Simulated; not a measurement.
# MoSe2: stress in a strained cell

Aim: deform MoSe2 (zz strain of +1 %) and compute stress, forces and field gradients with LAPW, PAW and all-electron datasets made for the crystal.

Program: an electronic-structure code. Level of theory: DFT PBEsol, scalar-relativistic. These are calculated values, not measurements.

### 1 Starting point

Symmetry: R3m, No. 160, trigonal system. The conventional cell has a = 3.292 Å, b = 3.292 Å, c = 19.392 Å, α = 90.00°, β = 90.00°, γ = 120.00°. Mo (site symmetry 3m) is surrounded by 6 Se at 2.49 Å. Around Se (site symmetry 3m) lie 3 Mo at 2.49 Å.

Coordinates:

```
Mo Se
1.0
     1.64600    0.95032    6.46400
    -1.64600    0.95032    6.46400
     0.00000   -1.90064    6.46400
Mo Se
1 2
Direct
  0.66670 0.66670 0.66670
  0.25037 0.25037 0.25037
  0.41670 0.41670 0.41670
```

Atoms are numbered in the order of the input: Mo1, Se2, Se3.

### 2 After the deformation

Space group R3m before, R3m after.

### 3 All-electron LAPW

The input, input.yaml:

```yaml
crystal:
  lattice:
    - [1.6460009463, 0.9503190894, 6.52864]
    - [-1.6460009463, 0.9503190894, 6.52864]
    - [0.0, -1.9006381789, 6.52864]
  atoms:
    - { symbol: Mo, position: [0.6667, 0.6667, 0.6667] }
    - { symbol: Se, position: [0.2503666667, 0.2503666667, 0.2503666667] }
    - { symbol: Se, position: [0.4167, 0.4167, 0.4167] }
kpoints:
  mp_grid: { grid: [14, 14, 14] }
  band_path:
    path:
      - [0.0, 0.0, 0.0]
      - [-0.5, -0.5, -0.5]
      - [-0.5, -0.1807921138, -0.8192078862]
      - [-0.1807921138, 0.1807921138, -0.5]
      - [0.0, 0.0, -0.5]
      - [0.0, 0.0, 0.0]
      - [0.0, 0.3403960569, -0.3403960569]
      - [-0.3403960569, 0.0, -0.6596039431]
      - [-0.5, 0.0, -0.5]
    npoints: 5
scf:
  occupations: { method: fermi_dirac, width: 0.08 }
hamiltonian:
  xc: pbesol
  pseudopotentials: { kind: all_electron, lapw: { basis_error: 0.0005 } }
output:
  forces: true
  stress: true
  eigenvalues: true
```

Run with:

```console
dft run input.yaml --threads 1 --pin off --max-ram 4096MiB --backend cpu --events-out ev --progress --plain --runs-dir out
```

The log of the run, shortened:

```text
LAPW: plane waves up to 9.103 Å⁻¹, error target 5.0e-4 eV per atom; small_component_spin mean_spin; Se in spheres of 1.238 Å, 24 of its electrons in bands, Dirac shells []; Mo in spheres of 1.264 Å, 32 of its electrons in bands, Dirac shells []
[...]
Pseudopotentials: kind: all_electron
Pseudopotential: Mo, LAPW, valence charge 32, Koelling and Harmon's equation, gaussian nucleus
Pseudopotential: Se, LAPW, valence charge 24, Koelling and Harmon's equation, gaussian nucleus
Functional definition: PBEsol
[...]
Crystal: 3 atoms, lattice volume = 61.274 Å³
Basis set: ecut = 315.7263211176354 eV, 775 PW (Γ), FFT grids on a1−a3, a2−a3, a3, exchange–correlation at level 2
Bands: 48, of which v1, the nominal top of the filled ones, is band 40 counted from 1 (39 counted from 0)
Symmetry: 6 space group operations
Space group: R3m (ITA 160), of the structure as read, at distance tolerance 3.9e-5 Å
k-points: 288 of 2744 (time reversal used)
[...]
SCF iter   1: F=—  HF=-242284.013258 eV  |F-HF|=—  |Δ(HF+E_count)|=         —  Δρ=5.09e-2  dr2=2.07e0  ethr=2.58e-3  ⟨swp⟩=2.0  Hψ=85336  notcnv=0
[...]
the basis was enlarged: its passes take 519.5 KiB over the memory plan, 1 of 1 planned eigensolver slots
[...]
SCF iter  11: F=-242283.071850 eV  HF=-242283.071850 eV  |F-HF|=9.90e-9  |Δ(HF+E_count)|=   7.25e-9  Δρ=3.69e-6  dr2=1.24e-8  ethr=1.46e-10  ⟨swp⟩=3.0  Hψ=41747  notcnv=0
[...]
NSCF: frozen V_eff on 41 k-points
SCF converged after 11 iterations
Free energy (F): -242283.071850 eV
[...]
E sigma→0 (E₀):  -242283.071803 eV
Entropy (-TS):   -0.000094 eV (-0.031 meV/atom)
Fermi energy:    13.596240 eV
[...]
--- Forces (eV/Å), atoms counted from 1 ---
  atom   1  Mo    -0.00000000    -0.00000000     0.10536809
  atom   2  Se    -0.00000000     0.00000000    -0.52133844
  atom   3  Se     0.00000000    -0.00000000     0.41598060
[...]
--- Stress (GPa, compression-positive) ---
        0.121861       0.000000      -0.000000
        0.000000       0.121861      -0.000000
        0.000000      -0.000000       3.879397
  P = ⅓ Tr σ = 1.3744 GPa (13.744 kbar)
--- Band table (eV; the first three rows and the last of 288) ---
[...]
```

Wall time 4.6 min (1 thread of Intel Xeon 6975P-C (Granite Rapids), shared host); peak memory 1.6 GiB.

Read from it: pressure 1.37 GPa; gap 0.93 eV, indirect from T to Γ–S0; largest force 0.521 eV/Å.

### 4 PAW with frozen cores

The input, input.yaml:

```yaml
crystal:
  lattice:
    - [1.6460009463, 0.9503190894, 6.52864]
    - [-1.6460009463, 0.9503190894, 6.52864]
    - [0.0, -1.9006381789, 6.52864]
  atoms:
    - { symbol: Mo, position: [0.6667, 0.6667, 0.6667] }
    - { symbol: Se, position: [0.2503666667, 0.2503666667, 0.2503666667] }
    - { symbol: Se, position: [0.4167, 0.4167, 0.4167] }
kpoints:
  mp_grid: { grid: [14, 14, 14] }
scf:
  occupations: { method: fermi_dirac, width: 0.08 }
hamiltonian:
  xc: pbesol
  pseudopotentials: { kind: paw }
output:
  forces: true
  stress: true
  eigenvalues: true
  efg: { contact_densities: true }
  write_density: true
  write_potential: true
  elf: true
  volumetric_format: npy
```

Run with:

```console
dft run input.yaml --threads 1 --pin off --max-ram 4096MiB --backend cpu --events-out ev --progress --plain --runs-dir out
```

The log of the run, shortened:

```text
[...]
Mo: output.efg is read without spin–orbit coupling, which moves field gradients at and beside such atoms by some per cent and up to a factor of two; PAW files take it under magnetization.noncollinear and magnetization.spin_orbit
[...]
Pseudopotentials: kind: paw
Pseudopotential: Mo, paw, valence charge 14, recommended cutoff 420 eV (normal)
Pseudopotential: Se, paw, valence charge 16, recommended cutoff 420 eV (normal)
[... 1 set-up line as earlier in the session ...]
[...]
Crystal: 3 atoms, lattice volume = 61.274 Å³
Basis set: ecut = 420 eV, 1209 PW (Γ), FFT grids on a1−a2, a2, −a2+a3, exchange–correlation on 48×96×48 points (8 copies of the dense FFT grid, shifted against one another)
Bands: 28, of which v1, the nominal top of the filled ones, is band 23 counted from 1 (22 counted from 0)
[... 1 set-up line as earlier in the session ...]
[...]
  atom   1  Mo     0.00000000    -0.00000000     0.10518299
  atom   2  Se     0.00000000     0.00000000    -0.52090550
  atom   3  Se     0.00000000    -0.00000000     0.41563035
[...]
--- Stress (GPa, compression-positive) ---
        0.112493       0.000000      -0.000000
        0.000000       0.112493      -0.000000
        0.000000      -0.000000       3.874171
  P = ⅓ Tr σ = 1.3664 GPa (13.664 kbar)
--- PAW observables at the nuclei: V_zz in 10²¹ V/m², potentials from the cell's mean, atoms counted from 1 ---
  atom   1  Mo V_zz =    -7.604095   η = 0.0000   by run symmetry: allowed
            electrostatic potential = -6352.435559 V   contact ρ = 594300.375198 e/Å³
  atom   2  Se V_zz =   -10.860644   η = 0.0000   by run symmetry: allowed
            electrostatic potential = -4713.725946 V   contact ρ = 262403.419528 e/Å³
  atom   3  Se V_zz =   -10.982807   η = 0.0000   by run symmetry: allowed
            electrostatic potential = -4713.722072 V   contact ρ = 262403.478842 e/Å³
--- Band table (eV; the first three rows and the last of 288) ---
[...]
```

Run time: 32 s. Hardware: 1 thread of Intel Xeon 6975P-C (Granite Rapids), shared host; peak memory 0.76 GiB.

This run gives: pressure 1.37 GPa; gap on the k mesh 0.94 eV; largest force 0.521 eV/Å; Vzz Mo1 -7.60 (η = 0.00), Se2 -10.86 (η = 0.00), Se3 -10.98 (η = 0.00) (10²¹ V/m²).

The fields are shown in the conventional cell of this run's space group, carried over from its grid by interpolation.

Density in a lattice plane of the grid's cell (edges 3.29 and 19.59 Å, at 0.000 of the third edge), which holds Mo and Se.

Ten even steps from ' ' (0.02 e/Å³) to '@' (41.56 e/Å³):
```
            
            
            
            
            
            
..          
            
            
            
            
==          
            
            
@@..      ..
            
            
            
            
            
```
Columns run along the first of these edges and rows up along the second, over one cell in 6 and 20 even steps from the bottom left corner. Atoms in the plane (fractional): Mo at (0.00, 0.67), Se at (0.00, 0.25), Se at (0.00, 0.42).

ELF in the same plane.

Ten even steps from ' ' (0.01) to '@' (0.89):
```
..::++##++::
  ::##%%##::
    ......  
    ==**==  
::--######--
%%==--++--==
**##::--::##
::--######--
  ..**%%**..
--..      ..
@@@@**  **@@
::####::####
----::::::--
****--..--**
  **##..##**
@@@@==  ==@@
    ..--..  
  ::##%%##::
..::++##++::
==--::--::--
```
Columns run along the first of these edges and rows up along the second, over one cell in 6 and 20 even steps from the bottom left corner. Atoms in the plane (fractional): Mo at (0.00, 0.67), Se at (0.00, 0.25), Se at (0.00, 0.42).

Both are smooth fields of the valence electrons: close to the nuclei they are not physical.

Maxima of ELF outside the ion cores: 0.89 beside Se, off the lines to its neighbours, 0.9 Å from Se; 0.79 on the Se–Mo line, 0.9 Å from Se; 0.78 in the shell around Se, 0.8 Å from Se.

### 5 Datasets made for this crystal

input.yaml, as its differences from that of step 4:

```diff
@@ -15,3 +15,3 @@
   xc: pbesol
-  pseudopotentials: { kind: paw }
+  pseudopotentials: { kind: all_electron, datasets: crystal }
 output:
@@ -21,5 +21 @@
   efg: { contact_densities: true }
-  write_density: true
-  write_potential: true
-  elf: true
-  volumetric_format: npy
```

Run with:

```console
dft run input.yaml --threads 1 --pin off --max-ram 4096MiB --backend cpu --events-out ev --progress --plain --runs-dir out
```

The log of the run, shortened:

```text
[...]
band count auto-derived: 15 (N_el = 18.0; filled up to band 9; 13 by the electrons, moments and atoms)
Mo: output.efg is read without spin–orbit coupling, which moves field gradients at and beside such atoms by some per cent and up to a factor of two; PAW files take it under magnetization.noncollinear and magnetization.spin_orbit
[...]
[... 1 set-up line as earlier in the session ...]
Pseudopotential: Mo, paw, valence charge 14, recommended cutoff 280 eV (normal), Koelling and Harmon's equation, gaussian nucleus
Pseudopotential: Se, paw, valence charge 16, recommended cutoff 280 eV (normal), Koelling and Harmon's equation, gaussian nucleus
[... 1 set-up line as earlier in the session ...]
[...]
Crystal: 3 atoms, lattice volume = 61.274 Å³
Basis set: ecut = 280 eV, 659 PW (Γ), FFT grids on a1−a3, a2−a3, a3, exchange–correlation on 48×48×90 points (8 copies of the dense FFT grid, shifted against one another)
[...]
        0.120628       0.000000       0.000000
        0.000000       0.120628      -0.000000
        0.000000      -0.000000       3.878400
  P = ⅓ Tr σ = 1.3732 GPa (13.732 kbar)
  It holds what live shells' own plane waves past their cutoff add
--- PAW observables at the nuclei: V_zz in 10²¹ V/m², potentials from the cell's mean, atoms counted from 1 ---
  atom   1  Mo V_zz =    -7.673242   η = 0.0000   by run symmetry: allowed
            electrostatic potential = -6350.663834 V   contact ρ = 594348.871809 e/Å³
  atom   2  Se V_zz =   -11.002342   η = 0.0000   by run symmetry: allowed
            electrostatic potential = -4712.064164 V   contact ρ = 262471.379888 e/Å³
  atom   3  Se V_zz =   -11.123523   η = 0.0000   by run symmetry: allowed
            electrostatic potential = -4712.063253 V   contact ρ = 262471.438368 e/Å³
--- Band table (eV; the first three rows and the last of 288) ---
  k-point 0: bands = ["-1.7412", "-0.3295", "6.6739", "10.4429", "10.4429", "11.4788", "11.4788", "12.1396", "12.2941", "15.6445", "15.6445", "16.0849", "16.0849"]
[...]
```

Wall time 53 s (1 thread of Intel Xeon 6975P-C (Granite Rapids), shared host); peak memory 1.5 GiB.

Result: pressure 1.37 GPa; gap on the k mesh 0.94 eV; largest force 0.522 eV/Å; Vzz Mo1 -7.67 (η = 0.00), Se2 -11.00 (η = 0.00), Se3 -11.12 (η = 0.00) (10²¹ V/m²).

### 6 Stress and forces compared

Stress (GPa, compression positive):

| method | xx | yy | zz | yz | xz | xy |
| --- | --- | --- | --- | --- | --- | --- |
| LAPW | 0.12 | 0.12 | 3.88 | 0.00 | 0.00 | 0.00 |
| PAW | 0.11 | 0.11 | 3.87 | 0.00 | 0.00 | 0.00 |
| crystal datasets | 0.12 | 0.12 | 3.88 | 0.00 | 0.00 | 0.00 |

Forces (eV/Å):

```csv
atom,LAPW x,LAPW y,LAPW z,PAW x,PAW y,PAW z,crystal datasets x,crystal datasets y,crystal datasets z
Mo1,0.000,0.000,0.105,0.000,0.000,0.105,0.000,0.000,0.105
Se2,0.000,0.000,-0.521,0.000,0.000,-0.521,0.000,0.000,-0.522
Se3,0.000,0.000,0.416,0.000,0.000,0.416,0.000,0.000,0.416
```

```
          method  pressure (GPa)  gap on the k mesh (eV)  largest force (eV/Å)  Vzz Mo1 (10²¹ V/m²)  Vzz Se2 (10²¹ V/m²)  Vzz Se3 (10²¹ V/m²)  SCF cycles, by the record's count
            LAPW            1.37                    0.94                 0.521                    –                    –                    –                                 11
             PAW            1.37                    0.94                 0.521                -7.60               -10.86               -10.98                                  7
crystal datasets            1.37                    0.94                 0.522                -7.67               -11.00               -11.12                                 12
```

### 7 What came out

| quantity | value |
| --- | --- |
| pressure | LAPW 1.37, PAW 1.37, crystal datasets 1.37 GPa |
| largest shear or deviatoric stress (LAPW) | 2.51 GPa |

**Reading.** The largest part of the stress beyond the pressure is 2.51 GPa in size, in the zz component; the atoms are carried along and not relaxed. No run of the undeformed cell stands beside it, so pressure and stress hold what the given cell had before the change, as far as its symmetry allows. PAW: stress within 0.01 GPa of LAPW, forces within 1 meV/Å. Crystal datasets: stress within 0.01 GPa of LAPW, forces within 1 meV/Å.
